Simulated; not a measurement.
Step by step: Pa, 20 steps of 1.5 fs from 1200 K

Theory: DFT, PBE, all-electron LAPW, scalar-relativistic.

Command: `dft run input.yaml --threads 2 --pin off --max-ram 4096MiB --backend cpu --events-out ev --progress --plain --runs-dir out` The run took 18 min on 2 threads of Intel(R) Xeon(R) 6975P-C (Granite Rapids), with other jobs on the host, peak memory 1.2 GiB.

```yaml
crystal:
  lattice:
    - [-3.925, 3.925, 3.238]
    - [3.925, -3.925, 3.238]
    - [1.9625, 1.9625, -1.619]
  atoms:
    - { symbol: Pa, position: [0.0, 0.0, 0.0] }
    - { symbol: Pa, position: [0.0, 0.5, 0.0] }
    - { symbol: Pa, position: [0.5, 0.0, 0.0] }
    - { symbol: Pa, position: [0.5, 0.5, 0.0] }
kpoints:
  mp_grid: { grid: [4, 4, 7] }
scf:
  occupations: { method: fermi_dirac, width: 0.08 }
hamiltonian:
  xc: pbe
  pseudopotentials: { kind: all_electron, lapw: { basis_error: 0.001 } }
output:
  forces: true
  stress: true
md:
  timestep: 1.5
  n_steps: 20
  ensemble: nve
  temperature: 1200
  initial_velocities: maxwell_boltzmann
  seed: 854827
```

Semilocal functionals without a Hubbard term describe localised f shells poorly; where the shell is localised, the real material differs.

Spin–orbit coupling is left out, though it moves levels of the heavy atoms by tenths of an eV or more.

The geometry is COD entry 2310022, unchecked; take it as a test cell.

Each frame lists Cartesian positions (Å) and forces (eV/Å). Free energies count from the first step, -2959594.2517 eV.

Step 0 (t = 0.0 fs): E = 0.0 meV, T = 1200 K, conserved energy 0.0 meV

```
Pa    0.0000    0.0000    0.0000     0.000   0.000   0.000
Pa    1.9625   -1.9625    1.6190     0.000   0.000   0.000
Pa   -1.9625    1.9625    1.6190     0.000   0.000   0.000
Pa    0.0000    0.0000    3.2380     0.000   0.000   0.000
```

Step 1 (t = 1.5 fs): E = +0.3 meV, T = 1199 K, conserved energy 0.0 meV

```
Pa   -0.0025    0.0034    0.0040     0.020  -0.026  -0.027
Pa    1.9619   -1.9655    1.6210    -0.010   0.002  -0.039
Pa   -1.9608    1.9614    1.6132    -0.010   0.018   0.049
Pa    0.0015    0.0006    3.2378     0.000   0.006   0.017
```

Step 2 (t = 3.0 fs): E = +1.3 meV, T = 1197 K, conserved energy 0.0 meV

```
Pa   -0.0050    0.0068    0.0080     0.040  -0.051  -0.054
Pa    1.9612   -1.9685    1.6229    -0.021   0.004  -0.079
Pa   -1.9592    1.9604    1.6074    -0.020   0.036   0.098
Pa    0.0030    0.0013    3.2376     0.000   0.011   0.034
```

Step 3 (t = 4.5 fs): E = +2.9 meV, T = 1193 K, conserved energy 0.0 meV

```
Pa   -0.0075    0.0102    0.0121     0.060  -0.077  -0.081
Pa    1.9605   -1.9714    1.6249    -0.031   0.006  -0.118
Pa   -1.9575    1.9593    1.6016    -0.030   0.054   0.147
Pa    0.0045    0.0019    3.2375     0.000   0.017   0.051
```

Step 4 (t = 6.0 fs): E = +5.1 meV, T = 1187 K, conserved energy 0.0 meV

```
Pa   -0.0100    0.0136    0.0161     0.080  -0.102  -0.108
Pa    1.9599   -1.9744    1.6268    -0.041   0.008  -0.157
Pa   -1.9559    1.9583    1.5958    -0.039   0.072   0.196
Pa    0.0059    0.0026    3.2373     0.000   0.022   0.068
```

Step 5 (t = 7.5 fs): E = +8.0 meV, T = 1179 K, conserved energy 0.0 meV

```
Pa   -0.0125    0.0170    0.0201     0.100  -0.127  -0.134
Pa    1.9592   -1.9774    1.6287    -0.051   0.010  -0.196
Pa   -1.9542    1.9572    1.5901    -0.049   0.090   0.245
Pa    0.0074    0.0032    3.2372     0.000   0.028   0.085
```

Step 6 (t = 9.0 fs): E = +11.4 meV, T = 1171 K, conserved energy 0.0 meV

```
Pa   -0.0149    0.0203    0.0241     0.120  -0.153  -0.160
Pa    1.9586   -1.9804    1.6306    -0.062   0.012  -0.235
Pa   -1.9525    1.9562    1.5843    -0.059   0.107   0.293
Pa    0.0089    0.0039    3.2370     0.000   0.033   0.102
```

Step 7 (t = 10.5 fs): E = +15.5 meV, T = 1160 K, conserved energy 0.0 meV

```
Pa   -0.0174    0.0237    0.0280     0.140  -0.178  -0.186
Pa    1.9579   -1.9834    1.6325    -0.072   0.014  -0.274
Pa   -1.9509    1.9552    1.5786    -0.068   0.125   0.341
Pa    0.0104    0.0045    3.2369     0.000   0.039   0.119
```

Step 8 (t = 12.0 fs): E = +20.1 meV, T = 1148 K, conserved energy 0.0 meV

```
Pa   -0.0199    0.0270    0.0320     0.160  -0.202  -0.211
Pa    1.9572   -1.9863    1.6343    -0.082   0.016  -0.313
Pa   -1.9493    1.9542    1.5729    -0.077   0.142   0.389
Pa    0.0119    0.0052    3.2367     0.000   0.044   0.135
```

Step 9 (t = 13.5 fs): E = +25.3 meV, T = 1135 K, conserved energy 0.0 meV

```
Pa   -0.0223    0.0303    0.0359     0.179  -0.227  -0.236
Pa    1.9565   -1.9893    1.6362    -0.093   0.019  -0.351
Pa   -1.9476    1.9532    1.5673    -0.087   0.159   0.436
Pa    0.0134    0.0058    3.2366     0.000   0.050   0.152
```

Step 10 (t = 15.0 fs): E = +31.2 meV, T = 1120 K, conserved energy 0.0 meV

```
Pa   -0.0247    0.0336    0.0398     0.199  -0.251  -0.261
Pa    1.9559   -1.9923    1.6380    -0.103   0.021  -0.390
Pa   -1.9460    1.9522    1.5617    -0.096   0.175   0.482
Pa    0.0149    0.0065    3.2365     0.000   0.055   0.168
```

Step 11 (t = 16.5 fs): E = +37.4 meV, T = 1104 K, conserved energy 0.0 meV

```
Pa   -0.0271    0.0369    0.0437     0.218  -0.275  -0.284
Pa    1.9551   -1.9953    1.6397    -0.113   0.024  -0.428
Pa   -1.9444    1.9512    1.5561    -0.104   0.192   0.528
Pa    0.0164    0.0072    3.2364    -0.001   0.060   0.184
```

Step 12 (t = 18.0 fs): E = +44.2 meV, T = 1086 K, conserved energy 0.0 meV

```
Pa   -0.0295    0.0401    0.0476     0.237  -0.299  -0.308
Pa    1.9544   -1.9982    1.6414    -0.123   0.026  -0.465
Pa   -1.9428    1.9503    1.5506    -0.113   0.208   0.573
Pa    0.0178    0.0078    3.2363    -0.001   0.065   0.199
```

Step 13 (t = 19.5 fs): E = +51.4 meV, T = 1068 K, conserved energy 0.0 meV

```
Pa   -0.0318    0.0434    0.0514     0.257  -0.323  -0.330
Pa    1.9537   -2.0012    1.6431    -0.133   0.029  -0.502
Pa   -1.9412    1.9493    1.5452    -0.122   0.223   0.618
Pa    0.0193    0.0085    3.2363    -0.002   0.070   0.215
```

Step 14 (t = 21.0 fs): E = +59.0 meV, T = 1048 K, conserved energy 0.0 meV

```
Pa   -0.0342    0.0466    0.0552     0.275  -0.346  -0.352
Pa    1.9530   -2.0042    1.6447    -0.143   0.032  -0.538
Pa   -1.9396    1.9484    1.5398    -0.130   0.239   0.661
Pa    0.0208    0.0092    3.2363    -0.002   0.075   0.230
```

Step 15 (t = 22.5 fs): E = +67.0 meV, T = 1027 K, conserved energy 0.0 meV

```
Pa   -0.0365    0.0497    0.0590     0.294  -0.368  -0.373
Pa    1.9522   -2.0071    1.6463    -0.153   0.035  -0.574
Pa   -1.9380    1.9475    1.5345    -0.138   0.253   0.703
Pa    0.0223    0.0099    3.2363    -0.003   0.080   0.244
```

Step 16 (t = 24.0 fs): E = +75.4 meV, T = 1006 K, conserved energy 0.0 meV

```
Pa   -0.0388    0.0528    0.0627     0.313  -0.390  -0.394
Pa    1.9515   -2.0101    1.6478    -0.163   0.038  -0.609
Pa   -1.9365    1.9467    1.5292    -0.146   0.268   0.745
Pa    0.0238    0.0106    3.2363    -0.003   0.084   0.258
```

Step 17 (t = 25.5 fs): E = +84.2 meV, T = 983 K, conserved energy 0.0 meV

```
Pa   -0.0410    0.0559    0.0664     0.331  -0.412  -0.414
Pa    1.9507   -2.0130    1.6493    -0.173   0.042  -0.643
Pa   -1.9349    1.9458    1.5240    -0.154   0.282   0.786
Pa    0.0253    0.0113    3.2363    -0.004   0.088   0.272
```

Step 18 (t = 27.0 fs):

```
Pa   -0.0432    0.0590    0.0701
Pa    1.9499   -2.0160    1.6507
Pa   -1.9334    1.9450    1.5189
Pa    0.0268    0.0120    3.2364
```

Step 19 (t = 28.5 fs): E = +102.5 meV, T = 936 K, conserved energy 0.0 meV

```
Pa   -0.0454    0.0620    0.0737     0.367  -0.454  -0.452
Pa    1.9491   -2.0189    1.6520    -0.191   0.050  -0.709
Pa   -1.9319    1.9442    1.5138    -0.171   0.309   0.864
Pa    0.0283    0.0127    3.2365    -0.005   0.096   0.297
```

Step 20 (t = 30.0 fs): E = +112.0 meV, T = 911 K, conserved energy 0.0 meV

```
Pa   -0.0476    0.0649    0.0773     0.385  -0.474  -0.470
Pa    1.9482   -2.0219    1.6533    -0.200   0.054  -0.740
Pa   -1.9304    1.9435    1.5089    -0.179   0.321   0.901
Pa    0.0297    0.0135    3.2366    -0.006   0.099   0.309
```

Q: Give the energy and forces of step 18.

A: E = +93.2 meV, T = 960 K, conserved energy 0.0 meV
```
Pa   -0.0432    0.0590    0.0701     0.349  -0.433  -0.433
Pa    1.9499   -2.0160    1.6507    -0.182   0.046  -0.676
Pa   -1.9334    1.9450    1.5189    -0.163   0.296   0.825
Pa    0.0268    0.0120    3.2364    -0.005   0.092   0.285
```

Q: What is the mean temperature over the last 11 frames?

A: 1023 K; so short a run of so small a cell isn't equilibrated.
